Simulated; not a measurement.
# Zinc, hcp under r²SCAN: convergence with the plane-wave cutoff

Aim: find which plane-wave cutoff is enough for energy and pressure. The geometry was relaxed under r²SCAN beforehand and stays fixed; 9 values are run, from 150 to 800 eV. Wanted are the values from which on the energy stays within 10 and 1 meV/atom, and the pressure within 0.5 GPa, of the last run. Within the series other settings stay, but some runs also write fields, which adds to their time. Spin polarisation is left out.

Computed with an electronic-structure code (DFT r²SCAN, plane waves with PAW, scalar-relativistic, unless a step says otherwise).

**What is known from experiment.**

Zinc: structure, compression and core levels

Zinc is a hexagonal close-packed metal whose cell is stretched along $c$, so that bonding within the basal layers is stronger than between them. The anisotropy shows in the linear thermal expansion at 6.2 GPa, $15\times10^{-6}$ K$^{-1}$ along $a$ and $65\times10^{-6}$ K$^{-1}$ along $c$, from synchrotron diffraction on foil in a diamond-anvil cell with NaCl as medium [1]; the source finds both close to ambient-pressure values [1].

Compression reduces $c/a$. At room temperature the ratio falls to $\sqrt{3}$ near 10 GPa; at 600 K this takes 10.4 GPa [1]. This is the proposed isomorphic change from hcp to hcp′, with no discernible jump in volume [1]. A third-order Birch-Murnaghan fit to room-temperature data spanning both regimes gives $V_0 = 30.6 \pm 0.1$ Å$^3$ for the two-atom cell, $B_0 = 63 \pm 2$ GPa and $B_0' = 5.6 \pm 0.4$ [1]. Thermal expansion makes this volume roughly 2% larger than that of a static lattice, and the bulk modulus correspondingly lower.

Photoemission puts the Zn $2p_{3/2}$ level of a sputtered zinc film at 1021.8 eV [2]. The L$_3$ absorption edge of a 309 nm evaporated film, read at half the slope, lies at 1021.0 eV [4]. The L$_2$ edge from the same spectrum, 1048.0 eV [4], is doubtful: it implies a $2p$ splitting of 27.0 eV, against the usual 23 eV or so.

For ten monolayers of zinc on n-type GaP(100) at 298 K, the $3d$ peak lies at $-10.6 \pm 0.1$ eV relative to the Fermi level, with its spin-orbit components unresolved [3]; this describes a supported overlayer, not bulk zinc.

Sources

[1] "High-pressure high-temperature phase diagram of zinc" (2018, arXiv:1806.09412)
[2] "Zn1−xTex Ovonic Threshold Switching Device Performance and its Correlation to Material Parameters" (2018, doi:10.1038/s41598-018-30207-0)
[3] "Ultrafast time-resolved extreme ultraviolet (XUV) photoelectron spectroscopy of hole transfer in a Zn/n-GaP Schottky junction" (2018, doi:10.1063/1.5046776)
[4] "Demonstration of Near Edge X-ray Absorption Fine Structure Spectroscopy of Transition Metals Using Xe/He Double Stream Gas Puff Target Soft X-ray Source" (2021, doi:10.3390/ma14237337)

This is context; the session makes no direct comparison.

## Step 1: The structure to begin with

Symmetry: P6_3/mmc, No. 194, hexagonal system. Conventional cell: a = 2.619 Å, b = 2.619 Å, c = 4.839 Å, α = 90.00°, β = 90.00°, γ = 120.00°. Zn (site symmetry -6m2) has 12 Zn at 2.62 to 2.85 Å as nearest neighbours.

Structure file:

```
CELL_PARAMETERS angstrom
2.61873 0.00000 0.00000
-1.30936 2.26788 0.00000
0.00000 0.00000 4.83890
ATOMIC_POSITIONS crystal
Zn 0.33333 0.66667 0.25000
Zn 0.66667 0.33333 0.75000
```

## Step 2: A run at the usual settings, for scale

input.yaml reads:

```yaml
crystal:
  lattice:
    - [2.6187264646, 0.0, 0.0]
    - [-1.3093632323, 2.2678836439, 0.0]
    - [0.0, 0.0, 4.8388970683]
  atoms:
    - { symbol: Zn, position: [0.3333333333, 0.6666666667, 0.25] }
    - { symbol: Zn, position: [0.6666666667, 0.3333333333, 0.75] }
hamiltonian:
  xc: r2scan
  pseudopotentials:
    kind: paw
    paw:
      Zn: "pseudopotentials/Zn.paw"
basis:
  ecutwfc: 500
  fft_grid_basis: typed
kpoints:
  mp_grid: { grid: [23, 23, 11], shift: [0, 0, 0] }
magnetization:
  spin_polarized: false
scf:
  occupations: { method: fermi_dirac, width: 0.1 }
  lower_state_search: "off"
output:
  stress: true
```

Command:

```console
$ dft run input.yaml --threads 2 --pin off --max-ram 5120MiB --backend cpu --events-out ev --progress --plain --runs-dir out
```

What it wrote (excerpt; [...] marks lines left out):

```text
Warning: RAYON_NUM_THREADS=2 ignored (pool sized by the plan → 2); use --threads N
[...]
Pseudopotentials: kind: paw
Pseudopotential: Zn, paw, valence charge 12, recommended cutoff 500 eV (meta_gga), <dir>
Functional definition: r2SCAN
[...]
Crystal: 2 atoms, lattice volume = 28.738 Å³
Basis set: ecut = 500 eV, 737 PW (Γ), exchange–correlation on 80×80×144 points (64 copies of the dense FFT grid, shifted against one another)
Bands: 16, of which v1, the nominal top of the filled ones, is band 12 counted from 1 (11 counted from 0)
Symmetry: 24 space group operations
Space group: P63/mmc (ITA 194), of the structure as read, at distance tolerance 3.1e-5 Å
k-points: 336 of 5819
[...]
SCF iter   1: F=-6651.285867 eV  HF=-6651.361177 eV  |F-HF|=7.53e-2  |Δ(HF+E_count)|=         —  Δρ=2.30e-2  dr2=7.39e-2  dr2_τ=2.46e-3  ethr=1.77e-3  ⟨swp⟩=5.1  Hψ=29162  notcnv=0
[...]
SCF iter   6: F=-6651.345704 eV  HF=-6651.345704 eV  |F-HF|=1.17e-9  |Δ(HF+E_count)|=   1.30e-6  Δρ=1.79e-5  dr2=4.41e-8  dr2_τ=1.86e-10  ethr=4.17e-10  ⟨swp⟩=5.1  Hψ=22849  notcnv=0
[...]
SCF converged after 6 iterations
Free energy (F): -6651.345704 eV
[...]
E sigma→0 (E₀):  -6651.338915 eV
Entropy (-TS):   -0.013577 eV (-6.789 meV/atom)
Fermi energy:    11.789616 eV
[...]
--- Stress (GPa, compression-positive) ---
       -0.034006      -0.000000       0.000000
       -0.000000      -0.034006       0.000000
        0.000000       0.000000       0.160316
  P = ⅓ Tr σ = 0.0308 GPa (0.308 kbar)
```

Run time: 7.8 s. Hardware: 2 threads of Arm Neoverse V2, shared host; peak memory 0.48 GiB.

## Step 3: With a cutoff of 150 eV

The run at 150 eV.

input.yaml, as its differences from that of step 2:

```diff
@@ -15,6 +15,6 @@
 basis:
-  ecutwfc: 500
+  ecutwfc: 150
   fft_grid_basis: typed
 kpoints:
-  mp_grid: { grid: [23, 23, 11], shift: [0, 0, 0] }
+  mp_grid: { grid: [14, 14, 7], shift: [0, 0, 0] }
 magnetization:
```

Command:

```console
$ dft run input.yaml --threads 2 --pin off --max-ram 5120MiB --backend cpu --events-out ev --progress --plain --runs-dir out
```

What it wrote (excerpt; [...] marks lines left out):

```text
Warning: basis.ecutwfc = 150 eV is below the records' recommended 500 eV, and the density's cutoff is lower with it unless basis.ecutrho_ratio is high enough to keep the records' density cutoff: compare with a run at a higher cutoff
Warning: RAYON_NUM_THREADS=2 ignored (pool sized by the plan → 2); use --threads N
[...]
[... 3 set-up lines as earlier in the session ...]
[...]
Crystal: 2 atoms, lattice volume = 28.738 Å³
Basis set: ecut = 150 eV, 135 PW (Γ), exchange–correlation on 48×48×80 points (64 copies of the dense FFT grid, shifted against one another)
Bands: 16, of which v1, the nominal top of the filled ones, is band 12 counted from 1 (11 counted from 0)
[... 2 set-up lines as earlier in the session ...]
k-points: 96 of 1372
[...]
SCF iter   1: F=-6570.071164 eV  HF=-6605.868089 eV  |F-HF|=3.58e1  |Δ(HF+E_count)|=         —  Δρ=3.61e-1  dr2=1.79e1  dr2_τ=5.28e-1  ethr=1.77e-3  ⟨swp⟩=3.3  Hψ=6378  notcnv=0
[...]
SCF iter   9: F=-6588.235572 eV  HF=-6588.235572 eV  |F-HF|=1.27e-10  |Δ(HF+E_count)|=  7.44e-10  Δρ=1.06e-6  dr2=1.77e-10  dr2_τ=2.58e-13  ethr=1.91e-12  ⟨swp⟩=1.0  Hψ=3686  notcnv=0
[...]
SCF converged after 9 iterations
Free energy (F): -6588.235572 eV
[...]
E sigma→0 (E₀):  -6588.225448 eV
Entropy (-TS):   -0.020248 eV (-10.124 meV/atom)
Fermi energy:    11.516681 eV
[...]
--- Stress (GPa, compression-positive) ---
       27.001398      -0.000000       0.000000
       -0.000000      27.001398       0.000000
        0.000000       0.000000     -34.905630
  P = ⅓ Tr σ = 6.3657 GPa (63.657 kbar)
```

Run time: 1 s. Hardware: 2 threads of Arm Neoverse V2, shared host; peak memory 0.28 GiB.

## Step 4: With a cutoff of 200 eV

The run at 200 eV.

input.yaml, as its differences from that of step 3:

```diff
@@ -15,3 +15,3 @@
 basis:
-  ecutwfc: 150
+  ecutwfc: 200
   fft_grid_basis: typed
```

Command:

```console
$ dft run input.yaml --threads 2 --pin off --max-ram 5120MiB --backend cpu --events-out ev --progress --plain --runs-dir out
```

What it wrote (excerpt; [...] marks lines left out):

```text
Warning: basis.ecutwfc = 200 eV is below the records' recommended 500 eV, and the density's cutoff is lower with it unless basis.ecutrho_ratio is high enough to keep the records' density cutoff: compare with a run at a higher cutoff
Warning: RAYON_NUM_THREADS=2 ignored (pool sized by the plan → 2); use --threads N
[...]
[... 3 set-up lines as earlier in the session ...]
[...]
Crystal: 2 atoms, lattice volume = 28.738 Å³
Basis set: ecut = 200 eV, 173 PW (Γ), exchange–correlation on 60×60×96 points (64 copies of the dense FFT grid, shifted against one another)
Bands: 16, of which v1, the nominal top of the filled ones, is band 12 counted from 1 (11 counted from 0)
[... 2 set-up lines as earlier in the session ...]
k-points: 96 of 1372
[...]
SCF iter   1: F=-6635.186561 eV  HF=-6640.277663 eV  |F-HF|=5.09e0  |Δ(HF+E_count)|=         —  Δρ=8.56e-2  dr2=9.15e-1  dr2_τ=1.16e-1  ethr=1.77e-3  ⟨swp⟩=3.4  Hψ=6674  notcnv=0
[...]
SCF iter   7: F=-6637.923177 eV  HF=-6637.923177 eV  |F-HF|=4.26e-10  |Δ(HF+E_count)|=   1.30e-8  Δρ=2.29e-6  dr2=7.75e-10  dr2_τ=1.72e-12  ethr=2.39e-10  ⟨swp⟩=1.1  Hψ=4618  notcnv=0
[...]
SCF converged after 7 iterations
Free energy (F): -6637.923177 eV
[...]
E sigma→0 (E₀):  -6637.916378 eV
Entropy (-TS):   -0.013598 eV (-6.799 meV/atom)
Fermi energy:    11.535825 eV
[...]
--- Stress (GPa, compression-positive) ---
       -4.682095      -0.000000       0.000000
        0.000000      -4.682095       0.000000
        0.000000       0.000000      -7.659961
  P = ⅓ Tr σ = -5.6747 GPa (-56.747 kbar)
```

It took 1.1 s on 2 threads of Arm Neoverse V2, shared host; peak memory 0.28 GiB.

## Step 5: With a cutoff of 250 eV

The run at 250 eV.

input.yaml, as its differences from that of step 4:

```diff
@@ -15,3 +15,3 @@
 basis:
-  ecutwfc: 200
+  ecutwfc: 250
   fft_grid_basis: typed
```

Command:

```console
$ dft run input.yaml --threads 2 --pin off --max-ram 5120MiB --backend cpu --events-out ev --progress --plain --runs-dir out
```

What it wrote (excerpt; [...] marks lines left out):

```text
Warning: basis.ecutwfc = 250 eV is below the records' recommended 500 eV, and the density's cutoff is lower with it unless basis.ecutrho_ratio is high enough to keep the records' density cutoff: compare with a run at a higher cutoff
Warning: RAYON_NUM_THREADS=2 ignored (pool sized by the plan → 2); use --threads N
[...]
[... 3 set-up lines as earlier in the session ...]
[...]
Crystal: 2 atoms, lattice volume = 28.738 Å³
Basis set: ecut = 250 eV, 259 PW (Γ), exchange–correlation on 60×60×100 points (64 copies of the dense FFT grid, shifted against one another)
Bands: 16, of which v1, the nominal top of the filled ones, is band 12 counted from 1 (11 counted from 0)
[... 2 set-up lines as earlier in the session ...]
k-points: 96 of 1372
[...]
SCF iter   1: F=-6648.849680 eV  HF=-6649.157229 eV  |F-HF|=3.08e-1  |Δ(HF+E_count)|=         —  Δρ=5.62e-3  dr2=2.33e-3  dr2_τ=2.06e-2  ethr=1.77e-3  ⟨swp⟩=3.9  Hψ=7056  notcnv=0
[...]
SCF iter   6: F=-6649.032595 eV  HF=-6649.032595 eV  |F-HF|=7.20e-9  |Δ(HF+E_count)|=   2.73e-6  Δρ=7.27e-6  dr2=7.04e-9  dr2_τ=1.46e-10  ethr=4.17e-10  ⟨swp⟩=2.9  Hψ=6148  notcnv=0
[...]
SCF converged after 6 iterations
Free energy (F): -6649.032595 eV
[...]
E sigma→0 (E₀):  -6649.025961 eV
Entropy (-TS):   -0.013268 eV (-6.634 meV/atom)
Fermi energy:    11.703082 eV
[...]
--- Stress (GPa, compression-positive) ---
        3.029535      -0.000000       0.000000
       -0.000000       3.029535       0.000000
        0.000000       0.000000       6.555626
  P = ⅓ Tr σ = 4.2049 GPa (42.049 kbar)
```

Wall time 1.2 s (2 threads of Arm Neoverse V2, shared host); peak memory 0.3 GiB.

## Step 6: With a cutoff of 300 eV

The run at 300 eV.

input.yaml, as its differences from that of step 5:

```diff
@@ -15,3 +15,3 @@
 basis:
-  ecutwfc: 250
+  ecutwfc: 300
   fft_grid_basis: typed
```

Command:

```console
$ dft run input.yaml --threads 2 --pin off --max-ram 5120MiB --backend cpu --events-out ev --progress --plain --runs-dir out
```

What it wrote (excerpt; [...] marks lines left out):

```text
Warning: basis.ecutwfc = 300 eV is below the records' recommended 500 eV, and the density's cutoff is lower with it unless basis.ecutrho_ratio is high enough to keep the records' density cutoff: compare with a run at a higher cutoff
Warning: RAYON_NUM_THREADS=2 ignored (pool sized by the plan → 2); use --threads N
[...]
[... 3 set-up lines as earlier in the session ...]
[...]
Crystal: 2 atoms, lattice volume = 28.738 Å³
Basis set: ecut = 300 eV, 337 PW (Γ), exchange–correlation on 60×60×120 points (64 copies of the dense FFT grid, shifted against one another)
Bands: 16, of which v1, the nominal top of the filled ones, is band 12 counted from 1 (11 counted from 0)
[... 2 set-up lines as earlier in the session ...]
k-points: 96 of 1372
[...]
SCF iter   1: F=-6651.111684 eV  HF=-6651.119458 eV  |F-HF|=7.77e-3  |Δ(HF+E_count)|=         —  Δρ=2.04e-2  dr2=5.84e-2  dr2_τ=4.73e-3  ethr=1.77e-3  ⟨swp⟩=4.1  Hψ=7588  notcnv=0
[...]
SCF iter   7: F=-6651.125038 eV  HF=-6651.125038 eV  |F-HF|=4.17e-9  |Δ(HF+E_count)|=   1.89e-7  Δρ=2.09e-6  dr2=9.67e-10  dr2_τ=1.72e-11  ethr=4.17e-10  ⟨swp⟩=4.0  Hψ=5390  notcnv=0
[...]
SCF converged after 7 iterations
Free energy (F): -6651.125038 eV
[...]
E sigma→0 (E₀):  -6651.117910 eV
Entropy (-TS):   -0.014257 eV (-7.128 meV/atom)
Fermi energy:    11.745276 eV
[...]
--- Stress (GPa, compression-positive) ---
        1.845538      -0.000000       0.000000
       -0.000000       1.845538       0.000000
        0.000000       0.000000      -1.447389
  P = ⅓ Tr σ = 0.7479 GPa (7.479 kbar)
```

Run time: 1.5 s. Hardware: 2 threads of Arm Neoverse V2, shared host; peak memory 0.32 GiB.

[end of part 1 of 2]
